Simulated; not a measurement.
## ScPt: do energies and stresses tell the same story?

Method: DFT r2SCAN, scalar-relativistic, plane waves, PAW.

Plane waves to 500 eV, a k mesh through Γ of 14×14×14 on the computed 2-atom cell and Gaussian smearing (0.10 eV); no spin polarisation.

Relaxed cell: Pm-3m, a = 3.284 Å, b = 3.284 Å, c = 3.284 Å, α = 90.00°, β = 90.00°, γ = 90.00°, 2 atoms in the primitive cell. Whether it is the stable form of this composition wasn't checked.

Energies at zero smearing and pressures from the stress tensor, at volumes with shape and atoms relaxed:
| V (Å³/atom) | E − E(first) (meV/atom) | P (GPa) |
| --- | --- | --- |
| 16.652 | 0.00 | 10.71 |
| 17.183 | -25.68 | 4.93 |
| 17.715 | -33.60 | 0.00 |
| 18.246 | -26.43 | -4.18 |
| 18.778 | -6.49 | -7.72 |

Check P = −dE/dV between neighbouring volumes, and get the bulk modulus from the pressures alone.

With 1 eV/Å³ = 160.2 GPa:
```
middle V (Å³/atom)  −ΔE/ΔV (GPa) mean P (GPa)
            16.918         7.741         7.820
            17.449         2.387         2.464
            17.980        -2.160        -2.088
            18.512        -6.012        -5.949
```

The two differ by 0.08 GPa at most. The mean of two end pressures misses the average over a step by about ΔV² P″/12, up to 0.08 GPa here; with that taken off 0.01 GPa remains. Around V = 17.715 Å³/atom, the two neighbours give B = −V ΔP/ΔV = 17.715 × 9.10 / 1.063 = 151.7 GPa, against B0 = 151.1 GPa from the Birch–Murnaghan fit of the energies.

Spin–orbit coupling is left out, which can shift energies with elements as heavy as these.

Wall time of the runs with 2 atoms in the input, where recorded: r2SCAN single point (5 runs), 6.7 to 26 s each; r2SCAN cell relaxation, 38 s. They ran on one thread of Arm Neoverse V2. Launch command: `dft run input.yaml --threads 1 --pin off --max-ram 2560MiB --backend cpu --events-out ev --progress --plain --runs-dir out`. This isn't a like-for-like benchmark. The hosts were shared, so the times are rough. The program was a development build.
